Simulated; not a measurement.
# Sr3SnO (Pm-3m): reference runs

How does Sr3SnO come out in PBE? The cell is run as given and disturbed, then over a range of volumes.

Program: an electronic-structure code. These are calculated values, not measurements. Logs are shortened: lines on timing, memory, paths and dates and some standing lists are left out, and cuts for length are marked.

## (1) Starting point

It takes space group Pm-3m (No. 221, cubic). Conventional cell: a = 5.120 Å, b = 5.120 Å, c = 5.120 Å, α = 90.00°, β = 90.00°, γ = 90.00°. Sn (site symmetry m-3m) has 12 Sr at 3.62 Å as nearest neighbours. Around Sr (site symmetry 4/mmm) lie 2 O at 2.56 Å. Around O (site symmetry m-3m) lie 6 Sr at 2.56 Å.

## (2) Single point, PBE

input.yaml

```yaml
crystal:
  lattice:
    - [5.12, 0.0, 0.0]
    - [0.0, 5.12, 0.0]
    - [0.0, 0.0, 5.12]
  atoms:
    - { symbol: Sn, position: [0.0, 0.0, 0.0] }
    - { symbol: Sr, position: [0.5, 0.5, 0.0] }
    - { symbol: Sr, position: [0.5, 0.0, 0.5] }
    - { symbol: Sr, position: [0.0, 0.5, 0.5] }
    - { symbol: O, position: [0.5, 0.5, 0.5] }
hamiltonian:
  xc: pbe
  pseudopotentials: { kind: paw }
kpoints:
  mp_grid: { grid: [5, 5, 5] }
scf:
  occupations: { method: fermi_dirac, width: 0.05 }
output:
  forces: true
  stress: true
  eigenvalues: true
```

Potentials or basis: built-in PAW.

The run is started by

```sh
$ dft run input.yaml --threads 2 --pin off --max-ram 5120MiB --backend cpu --events-out ev --progress --plain --runs-dir out
```

Log:

```text
Warning: RAYON_NUM_THREADS=2 ignored (pool sized by the plan → 2); use --threads N
Engine: dft, aarch64-unknown-linux-gnu
Pseudopotentials: kind: paw
Pseudopotential: Sn, paw, valence charge 14, recommended cutoff 420 eV (normal), Sn.paw
Pseudopotential: Sr, paw, valence charge 10, recommended cutoff 420 eV (normal), Sr.paw
Pseudopotential: O, paw, valence charge 6, recommended cutoff 420 eV (normal), O.paw
Functional definition: PBE
  parameter kappa = 0.804
  parameter beta = 0.06672455060314922
  exchange = pbe_x(kappa = kappa, mu = beta*pi^2/3)
  correlation = pbe_c(beta = beta)
Crystal: 5 atoms, lattice volume = 134.218 Å³
Basis set: ecut = 420 eV, 2601 PW (Γ), exchange–correlation on 72×72×72 points (8 copies of the dense FFT grid, shifted against one another)
Bands: 30, of which v1, the nominal top of the filled ones, is band 25 counted from 1 (24 counted from 0)
Symmetry: 48 space group operations
Space group: Pm-3m (ITA 221), of the structure as read, at distance tolerance 5.1e-5 Å
k-points: 10 of 125
Non-local potential: Sn, projectors of the file, l = 0: 2, l = 1: 2, l = 2: 2, l = 3: 2
Non-local potential: Sr, projectors of the file, l = 0: 3, l = 1: 2, l = 2: 2
Non-local potential: O, projectors of the file, l = 0: 2, l = 1: 2, l = 2: 1
PAW form: soft (Blöchl's): semilocal exchange-correlation on the pseudo side does not see the compensation charge
PAW one-centre angular grid: Sn, 590 points (default); XC on 64 Gauss nodes
PAW one-centre angular grid: Sr, 110 points (default); XC on 64 Gauss nodes
PAW one-centre angular grid: O, 110 points (default); XC on 64 Gauss nodes
Initial density: superposition of atomic densities (neutral atoms: chi_scale 0, normalization atom), corrected by the library's trained network
Initial wavefunctions: pseudopotential atomic-orbital guess
Functional: x = pbe(κ = 0.804, μ = 0.2195149727645171), c = pbe(β = 0.06672455060314922)
SCF iter   1: F=—  HF=-17229.356527 eV  |F-HF|=—  |Δ(HF+E_count)|=         —  Δρ=2.74e-3  dr2=2.55e-2  ethr=1.77e-3  ⟨swp⟩=9.3  Hψ=1660  notcnv=0
preconditioner: auto → Resta (q_TF=auto, 2.314 Å⁻¹)  ε∞=2.8  [insulator: Δε(μ)=0.214 eV  Ē_g=15.666 eV  σ=0.050 eV  W_gap=0.69  n_scr=26 (ndim 8)  ℏωp=21.3 eV  f_vac=0.000  D(μ)=0.29/eV (n_scr^D=0)  ε∞_Penn≈2.8]
SCF iter   2: F=—  HF=-17229.351398 eV  |F-HF|=—  |Δ(HF+E_count)|=   5.13e-3  Δρ=2.00e-3  dr2=4.50e-3  ethr=5.09e-5  ⟨swp⟩=2.7  Hψ=679  notcnv=0  defer=3
SCF iter   3: F=—  HF=-17229.350471 eV  |F-HF|=—  |Δ(HF+E_count)|=   9.28e-4  Δρ=4.91e-4  dr2=1.28e-3  ethr=9.00e-6  ⟨swp⟩=2.1  Hψ=466  notcnv=0  defer=3
SCF iter   4: F=—  HF=-17229.350202 eV  |F-HF|=—  |Δ(HF+E_count)|=   2.69e-4  Δρ=3.08e-4  dr2=3.22e-4  ethr=2.55e-6  ⟨swp⟩=2.0  Hψ=332  notcnv=0  defer=3
SCF iter   5: F=—  HF=-17229.350120 eV  |F-HF|=—  |Δ(HF+E_count)|=   8.17e-5  Δρ=7.70e-5  dr2=1.88e-5  ethr=6.45e-7  ⟨swp⟩=2.5  Hψ=465  notcnv=0  defer=3
SCF iter   6: F=—  HF=-17229.349771 eV  |F-HF|=—  |Δ(HF+E_count)|=   3.49e-4  Δρ=2.25e-5  dr2=5.91e-7  ethr=3.76e-8  ⟨swp⟩=2.2  Hψ=514  notcnv=0  defer=3
SCF iter   7: F=-17229.349771 eV  HF=-17229.349771 eV  |F-HF|=3.44e-9  |Δ(HF+E_count)|=   2.78e-7  Δρ=3.80e-6  dr2=1.49e-8  ethr=2.00e-10  ⟨swp⟩=9.5  Hψ=1514  notcnv=0
SCF 1 converged in 7 iterations: F = -17229.349771 eV  dr2 = 1.49e-8
SCF converged after 7 iterations
Free energy (F): -17229.349771 eV
Harris-Foulkes:  -17229.349771 eV  (|F-HF|=3.44e-9)
Internal energy: -17229.347210 eV  (E = F + TS)
E sigma→0 (E₀):  -17229.348491 eV
Entropy (-TS):   -0.002561 eV (-0.512 meV/atom)
Fermi energy:    9.472961 eV
--- Per-component energies (eV) ---
  E_band       = -353.014729
  E_kinetic    = 1101.462686
  E_local      = -3227.320226  (includes V_loc(G=0)·N_el)
  E_nonlocal   = 622.004263
  E_hartree    = 1173.199571
  E_xc         = -978.296506
  E_vxc        = -679.323447  (∫ρ·V_xc dr)
  E_paw        = -12380.204186  (= ΣΔE_a)
  E_vpaw       = -516.243108  (= ΣTr[D̂ρ^β])
  E_aug_tail   = 0.002407  (compensation charges beyond the density's cutoff)
  E_ewald      = -3540.195220
  E_smearing   = -0.002561  (= −TS)
  E_closure    = 0.000000  (closes the sum)
  Σ components = -17229.349771   (vs F -17229.349771, Δ=0.00e0)
--- Forces (eV/Å), atoms counted from 1 ---
  atom   1  Sn    -0.00000000     0.00000000    -0.00000000
  atom   2  Sr    -0.00000000    -0.00000000    -0.00000000
  atom   3  Sr    -0.00000000    -0.00000000    -0.00000000
  atom   4  Sr     0.00000000     0.00000000     0.00000000
  atom   5  O      0.00000000    -0.00000000    -0.00000000
  max |Σ_I F_I| component: 2.02e-29 eV/Å
--- Stress (GPa, compression-positive) ---
        1.442428       0.000000       0.000000
        0.000000       1.442428       0.000000
       -0.000000       0.000000       1.442428
  P = ⅓ Tr σ = 1.4424 GPa (14.424 kbar)
--- Band table (eV; the first three rows and the last of 10) ---
  k-point 0: bands = ["-26.4467", "-26.3194", "-26.3194", "-11.0118", "-11.0118", "-11.0118", "-11.0047", "-11.0047", "-8.9668", "-8.8242", "-8.8242", "-8.8242", "-8.3830", "-8.3830", "-8.3830", "-8.1734", "-8.1734", "-8.1734", "2.2192", "5.9344", "5.9344", "5.9344", "9.2835", "9.2835", "9.5333", "9.5333", "9.5333", "10.0525", "10.0525", "10.0525"]
  k-point 1: bands = ["-26.4359", "-26.3297", "-26.3192", "-11.0135", "-11.0135", "-11.0118", "-11.0058", "-11.0040", "-9.4093", "-8.7886", "-8.7886", "-8.5809", "-8.3958", "-8.3958", "-8.3873", "-8.1967", "-8.1967", "-7.9035", "2.3915", "5.5437", "5.8893", "5.8893", "7.8730", "9.0243", "9.0243", "9.6114", "10.1905", "10.1917", "10.8676", "10.8676"]
  k-point 2: bands = ["-26.4111", "-26.3539", "-26.3190", "-11.0161", "-11.0161", "-11.0118", "-11.0075", "-11.0028", "-9.7223", "-8.7144", "-8.7144", "-8.5452", "-8.4373", "-8.4373", "-8.3943", "-8.2300", "-8.2300", "-7.5060", "2.7253", "4.9818", "5.8211", "5.8211", "6.7124", "8.6515", "8.6515", "10.3733", "10.4957", "11.1612", "12.1458", "12.1458"]
  k-point 9: bands = ["-26.3680", "-26.3558", "-26.3558", "-11.0131", "-11.0128", "-11.0128", "-11.0024", "-11.0024", "-10.5213", "-8.7169", "-8.7068", "-8.7068", "-8.2255", "-8.2255", "-8.1979", "-8.1638", "-8.1638", "-6.8735", "2.8919", "4.6337", "4.6584", "4.6584", "7.9313", "8.2686", "8.2686", "10.6197", "10.6197", "10.7575", "12.1156", "12.1156"]
```

It took 1.6 s on 2 threads of Arm Neoverse V1, shared host; peak memory 0.38 GiB.

Results:

- Free energy: -17229.3498 eV
- Pressure: 1.4 GPa
- Band gap on the k mesh: none (metal or under the smearing width)

## (3) Single point, PBE (atoms moved at random, drawn with an rms of 0.05 Å)

input.yaml

```yaml
crystal:
  lattice:
    - [5.12, 0.0, 0.0]
    - [0.0, 5.12, 0.0]
    - [0.0, 0.0, 5.12]
  atoms:
    - { symbol: Sn, position: [-0.000561, 0.003046, -0.017182] }
    - { symbol: Sr, position: [0.508105, 0.505713, -0.001312] }
    - { symbol: Sr, position: [0.500329, -0.006596, 0.49873] }
    - { symbol: Sr, position: [0.000696, 0.496625, 0.50116] }
    - { symbol: O, position: [0.503948, 0.505224, 0.500306] }
hamiltonian:
  xc: pbe
  pseudopotentials: { kind: paw }
kpoints:
  mp_grid: { grid: [5, 5, 5] }
scf:
  occupations: { method: fermi_dirac, width: 0.05 }
output:
  forces: true
  stress: true
  eigenvalues: true
  write_density: true
  write_potential: true
  elf: true
  volumetric_format: npy
```

Potentials or basis: built-in PAW.

The run is started by

```sh
$ dft run input.yaml --threads 2 --pin off --max-ram 5120MiB --backend cpu --events-out ev --progress --plain --runs-dir out
```

Log:

```text
Warning: RAYON_NUM_THREADS=2 ignored (pool sized by the plan → 2); use --threads N
[... 10 set-up lines as earlier in the session ...]
Crystal: 5 atoms, lattice volume = 134.218 Å³
Basis set: ecut = 420 eV, 2601 PW (Γ), exchange–correlation on 72×72×72 points (8 copies of the dense FFT grid, shifted against one another)
Bands: 30, of which v1, the nominal top of the filled ones, is band 25 counted from 1 (24 counted from 0)
Symmetry: 1 space group operations
Space group: P1 (ITA 1), of the structure as read, at distance tolerance 5.1e-5 Å
k-points: 63 of 125 (time reversal used)
[... 25 lines left out ...]
Entropy (-TS):   -0.002230 eV (-0.446 meV/atom)
Fermi energy:    9.480278 eV
--- Per-component energies (eV) ---
  E_band       = -353.030517
  E_kinetic    = 1101.579815
  E_local      = -3230.511035  (includes V_loc(G=0)·N_el)
  E_nonlocal   = 622.017593
  E_hartree    = 1174.743714
  E_xc         = -978.335497
  E_vxc        = -679.375540  (∫ρ·V_xc dr)
  E_paw        = -12380.202762  (= ΣΔE_a)
  E_vpaw       = -516.237034  (= ΣTr[D̂ρ^β])
  E_aug_tail   = 0.002408  (compensation charges beyond the density's cutoff)
  E_ewald      = -3538.622795
  E_smearing   = -0.002230  (= −TS)
  E_closure    = 0.000000  (closes the sum)
  Σ components = -17229.330790   (vs F -17229.330790, Δ=0.00e0)
--- Forces (eV/Å), atoms counted from 1 ---
  atom   1  Sn     0.04511267    -0.02847909     0.20184480
  atom   2  Sr    -0.10207653    -0.12218800    -0.00177014
  atom   3  Sr    -0.00943344     0.27056847    -0.04871720
  atom   4  Sr     0.09633005    -0.01123033    -0.07864793
  atom   5  O     -0.02994203    -0.10866151    -0.07272460
  max |Σ_I F_I| component: 1.51e-5 eV/Å
--- Stress (GPa, compression-positive) ---
        1.494700      -0.005258      -0.001353
       -0.005258       1.606306      -0.037814
       -0.001353      -0.037814       1.497171
  P = ⅓ Tr σ = 1.5327 GPa (15.327 kbar)
--- Band table (eV; the first three rows and the last of 63) ---
  k-point 0: bands = ["-26.4467", "-26.3213", "-26.3159", "-11.0109", "-11.0109", "-11.0097", "-11.0038", "-11.0028", "-9.0518", "-8.8274", "-8.8246", "-8.7588", "-8.3847", "-8.3816", "-8.3814", "-8.1735", "-8.1730", "-8.1563", "2.2196", "5.9254", "5.9278", "5.9342", "9.1862", "9.2751", "9.5072", "9.5232", "9.6328", "10.0585", "10.0762", "10.0821"]
  k-point 1: bands = ["-26.4357", "-26.3313", "-26.3164", "-11.0125", "-11.0125", "-11.0097", "-11.0039", "-11.0030", "-9.4376", "-8.7890", "-8.7829", "-8.5744", "-8.4062", "-8.3957", "-8.3775", "-8.1956", "-8.1946", "-7.8942", "2.3916", "5.5370", "5.8806", "5.8893", "7.8644", "9.0147", "9.0212", "9.6187", "10.1957", "10.1999", "10.8720", "10.8725"]
  k-point 2: bands = ["-26.4097", "-26.3565", "-26.3163", "-11.0152", "-11.0151", "-11.0097", "-11.0057", "-11.0019", "-9.7438", "-8.7139", "-8.7049", "-8.5454", "-8.4514", "-8.4374", "-8.3814", "-8.2282", "-8.2267", "-7.5030", "2.7247", "4.9750", "5.8125", "5.8214", "6.7112", "8.6477", "8.6517", "10.3784", "10.5014", "11.1632", "12.1249", "12.1404"]
  k-point 62: bands = ["-26.3954", "-26.3545", "-26.3311", "-11.0141", "-11.0129", "-11.0128", "-11.0045", "-11.0014", "-10.1140", "-8.6475", "-8.6122", "-8.5968", "-8.5071", "-8.3471", "-8.2771", "-8.2174", "-8.2025", "-7.2619", "2.8602", "4.8344", "5.3017", "5.3677", "7.1924", "7.9514", "8.4532", "10.8658", "10.9593", "11.5150", "11.7824", "11.8967"]
```

rho_z.tsv:

```text
# z_ang	rho[e/angstrom^3]
# format = dft-planar-average/11
# lattice	5.120000000	0.000000000	0.000000000
# lattice	0.000000000	5.120000000	0.000000000
# lattice	0.000000000	0.000000000	5.120000000
# sites	5
# site	50	-0.002872320	0.015595520	-0.087971840
# site	38	2.601497600	2.589250560	-0.006717440
# site	38	2.561684480	-0.033771520	2.553497600
# site	38	0.003563520	2.542720000	2.565939200
# site	8	2.580213760	2.586746880	2.561566720
0.000000	7.529460e-1
0.142222	6.716662e-1
0.284444	5.488838e-1
0.426667	4.184271e-1
0.568889	3.030409e-1
0.711111	2.138456e-1
[... 28 lines left out ...]
4.835556	6.825650e-1
4.977778	7.596922e-1
```

v_z.tsv:

```text
# z_ang	v_es[eV]	v_tot[eV]
# format = dft-planar-average/11
# xc	pbe
# density_cutoff_ev	1680
# datasets	Sn=:simpson_from_first_knot:soft	Sr=:simpson_from_first_knot:soft	O=:simpson_from_first_knot:soft
# lattice	5.120000000	0.000000000	0.000000000
# lattice	0.000000000	5.120000000	0.000000000
# lattice	0.000000000	0.000000000	5.120000000
# sites	5
# site	50	-0.002872320	0.015595520	-0.087971840
# site	38	2.601497600	2.589250560	-0.006717440
# site	38	2.561684480	-0.033771520	2.553497600
# site	38	0.003563520	2.542720000	2.565939200
# site	8	2.580213760	2.586746880	2.561566720
0.000000	5.540668e-1	-1.101478e1
0.142222	7.330254e-1	-1.054977e1
0.284444	1.560601e0	-9.181564e0
0.426667	2.953468e0	-7.084923e0
0.568889	4.665179e0	-4.633683e0
0.711111	6.352190e0	-2.249752e0
[... 28 lines left out ...]
4.835556	1.875594e0	-9.309878e0
4.977778	9.753358e-1	-1.055527e1
```

Wall time 19 s (2 threads of Arm Neoverse V1, shared host); peak memory 0.48 GiB.

What came out:

```
Free energy            : -17229.3308 eV
Pressure               : 1.5 GPa
Largest force          : 0.275 eV/Å
Band gap on the k mesh : none (metal or under the smearing width)
```

Forces on the atoms (eV/Å):
```
Sn   0.045 -0.028  0.202
Sr  -0.102 -0.122 -0.002
Sr  -0.009  0.271 -0.049
Sr   0.096 -0.011 -0.079
O   -0.030 -0.109 -0.073
```

## (4) Single point, PBE, 25.23 Å³/atom (volume scaled by 0.94)

input.yaml

```yaml
crystal:
  lattice:
    - [5.0154808766, 0.0, 0.0]
    - [0.0, 5.0154808766, 0.0]
    - [0.0, 0.0, 5.0154808766]
  atoms:
    - { symbol: Sn, position: [0.0, 0.0, 0.0] }
    - { symbol: Sr, position: [0.5, 0.5, 0.0] }
    - { symbol: Sr, position: [0.5, 0.0, 0.5] }
    - { symbol: Sr, position: [0.0, 0.5, 0.5] }
    - { symbol: O, position: [0.5, 0.5, 0.5] }
hamiltonian:
  xc: pbe
  pseudopotentials: { kind: paw }
kpoints:
  mp_grid: { grid: [5, 5, 5] }
scf:
  occupations: { method: fermi_dirac, width: 0.05 }
output:
  forces: true
  stress: true
  eigenvalues: true
```

The run is started by

```sh
$ dft run input.yaml --threads 2 --pin off --max-ram 5120MiB --backend cpu --events-out ev --progress --plain --runs-dir out
```

It took 1.5 s on 2 threads of Arm Neoverse V1, shared host; peak memory 0.37 GiB.

Results (log left out):

```
Free energy            : -17229.1931 eV
Pressure               : 5.0 GPa
Band gap on the k mesh : none (metal or under the smearing width)
```

## (5) Single point, PBE, 25.77 Å³/atom (volume scaled by 0.96)

input.yaml: that of step 4 with these lines changed.

```diff
@@ -2,5 +2,5 @@
   lattice:
-    - [5.0154808766, 0.0, 0.0]
-    - [0.0, 5.0154808766, 0.0]
-    - [0.0, 0.0, 5.0154808766]
+    - [5.0508023282, 0.0, 0.0]
+    - [0.0, 5.0508023282, 0.0]
+    - [0.0, 0.0, 5.0508023282]
   atoms:
@@ -22 +22,5 @@
   eigenvalues: true
+  write_density: true
+  write_potential: true
+  elf: true
+  volumetric_format: npy
```

The run is started by

```sh
$ dft run input.yaml --threads 2 --pin off --max-ram 5120MiB --backend cpu --events-out ev --progress --plain --runs-dir out
```

Run time: 2 s. Hardware: 2 threads of Arm Neoverse V1, shared host; peak memory 0.38 GiB.

It converged, with:

* Free energy: -17229.2652 eV
* Pressure: 3.7 GPa
* Band gap on the k mesh: none (metal or under the smearing width)

## (6) Single point, PBE, 26.31 Å³/atom (volume scaled by 0.98)

input.yaml: that of step 5 with these lines changed.

```diff
@@ -2,5 +2,5 @@
   lattice:
-    - [5.0508023282, 0.0, 0.0]
-    - [0.0, 5.0508023282, 0.0]
-    - [0.0, 0.0, 5.0508023282]
+    - [5.0856365485, 0.0, 0.0]
+    - [0.0, 5.0856365485, 0.0]
+    - [0.0, 0.0, 5.0856365485]
   atoms:
@@ -22,5 +22 @@
   eigenvalues: true
-  write_density: true
-  write_potential: true
-  elf: true
-  volumetric_format: npy
```

Potentials or basis: built-in PAW.

The run is started by

```sh
$ dft run input.yaml --threads 2 --pin off --max-ram 5120MiB --backend cpu --events-out ev --progress --plain --runs-dir out
```

Wall time 1.6 s (2 threads of Arm Neoverse V1, shared host); peak memory 0.38 GiB.

Results (log left out):

| Property | Result |
| --- | --- |
| Free energy | -17229.3169 eV |
| Pressure | 2.5 GPa |
| Band gap on the k mesh | none (metal or under the smearing width) |

## (7) Single point, PBE, 26.84 Å³/atom

input.yaml: that of step 6 with these lines changed.

```diff
@@ -2,5 +2,5 @@
   lattice:
-    - [5.0856365485, 0.0, 0.0]
-    - [0.0, 5.0856365485, 0.0]
-    - [0.0, 0.0, 5.0856365485]
+    - [5.12, 0.0, 0.0]
+    - [0.0, 5.12, 0.0]
+    - [0.0, 0.0, 5.12]
   atoms:
```

The run is started by

```sh
$ dft run input.yaml --threads 2 --pin off --max-ram 5120MiB --backend cpu --events-out ev --progress --plain --runs-dir out
```

Run time: 1.6 s. Hardware: 2 threads of Arm Neoverse V1, shared host; peak memory 0.38 GiB.

The run converged. Its results:

```yaml
Free_energy: -17229.3498 eV
Pressure: 1.4 GPa
Band_gap_on_the_k_mesh: none (metal or under the smearing width)
```

## (8) Single point, PBE, 27.38 Å³/atom (volume scaled by 1.02)

input.yaml: that of step 7 with these lines changed.

```diff
@@ -2,5 +2,5 @@
   lattice:
-    - [5.12, 0.0, 0.0]
-    - [0.0, 5.12, 0.0]
-    - [0.0, 0.0, 5.12]
+    - [5.1539082729, 0.0, 0.0]
+    - [0.0, 5.1539082729, 0.0]
+    - [0.0, 0.0, 5.1539082729]
   atoms:
```

The run is started by

```sh
$ dft run input.yaml --threads 2 --pin off --max-ram 5120MiB --backend cpu --events-out ev --progress --plain --runs-dir out
```

Run time: 1.6 s. Hardware: 2 threads of Arm Neoverse V1, shared host; peak memory 0.38 GiB.

Results (log left out):

* Free energy: -17229.3659 eV
* Pressure: 0.5 GPa
* Band gap on the k mesh: none (metal or under the smearing width)

## (9) Single point, PBE, 27.92 Å³/atom (volume scaled by 1.04)

input.yaml: that of step 8 with these lines changed.

```diff
@@ -2,5 +2,5 @@
   lattice:
-    - [5.1539082729, 0.0, 0.0]
-    - [0.0, 5.1539082729, 0.0]
-    - [0.0, 0.0, 5.1539082729]
+    - [5.1873761476, 0.0, 0.0]
+    - [0.0, 5.1873761476, 0.0]
+    - [0.0, 0.0, 5.1873761476]
   atoms:
@@ -22 +22,5 @@
   eigenvalues: true
+  write_density: true
+  write_potential: true
+  elf: true
+  volumetric_format: npy
```

Potentials or basis: built-in PAW.

The run is started by

```sh
$ dft run input.yaml --threads 2 --pin off --max-ram 5120MiB --backend cpu --events-out ev --progress --plain --runs-dir out
```

Wall time 2 s (2 threads of Arm Neoverse V1, shared host); peak memory 0.39 GiB.

The run converged. Its results:

```yaml
Free_energy: -17229.3667 eV
Pressure: -0.4 GPa
Band_gap_on_the_k_mesh: none (metal or under the smearing width)
```

## (10) Single point, PBE, 28.45 Å³/atom (volume scaled by 1.06)

input.yaml: that of step 9 with these lines changed.

```diff
@@ -2,5 +2,5 @@
   lattice:
-    - [5.1873761476, 0.0, 0.0]
-    - [0.0, 5.1873761476, 0.0]
-    - [0.0, 0.0, 5.1873761476]
+    - [5.2204176508, 0.0, 0.0]
+    - [0.0, 5.2204176508, 0.0]
+    - [0.0, 0.0, 5.2204176508]
   atoms:
@@ -22,5 +22 @@
   eigenvalues: true
-  write_density: true
-  write_potential: true
-  elf: true
-  volumetric_format: npy
```

The run is started by

```sh
$ dft run input.yaml --threads 2 --pin off --max-ram 5120MiB --backend cpu --events-out ev --progress --plain --runs-dir out
```

It took 1.6 s on 2 threads of Arm Neoverse V1, shared host; peak memory 0.39 GiB.

Results (log left out):

| Item | Value |
| --- | --- |
| Free energy | -17229.3540 eV |
| Pressure | -1.1 GPa |
| Band gap on the k mesh | none (metal or under the smearing width) |

## (11) Equation of state, PBE

Potentials or basis: built-in PAW.

This step only gathers the single runs of the series.

What came out:

* Equilibrium volume: 27.68 Å³/atom
* Bulk modulus: 44 GPa
* Pressure derivative of the bulk modulus: 4.2

Energy against volume, from the lowest point:
```csv
volume (Å³/atom),energy (meV/atom)
25.233,34.72
25.770,20.29
26.307,9.96
26.844,3.38
27.380,0.15
27.917,0.00
28.454,2.54
```

PBE usually gives volumes a little too large and moduli too small. Zero-point motion and thermal expansion aren't in these numbers.

## (12) Overview

```csv
task,cell,gap on the mesh (eV),pressure (GPa)
single point,as given,none,1.4
single point,"atoms moved at random, drawn with an rms of 0.05 Å",none,1.5
equation of state,as given,-,-
```

Alike in all rows: level PBE; potentials or basis built-in PAW; no spin polarisation; k mesh 5 × 5 × 5; cutoff (eV) 420; smearing fermi-dirac 0.05 eV.

Absolute energies hang on the potentials; compare differences alone.
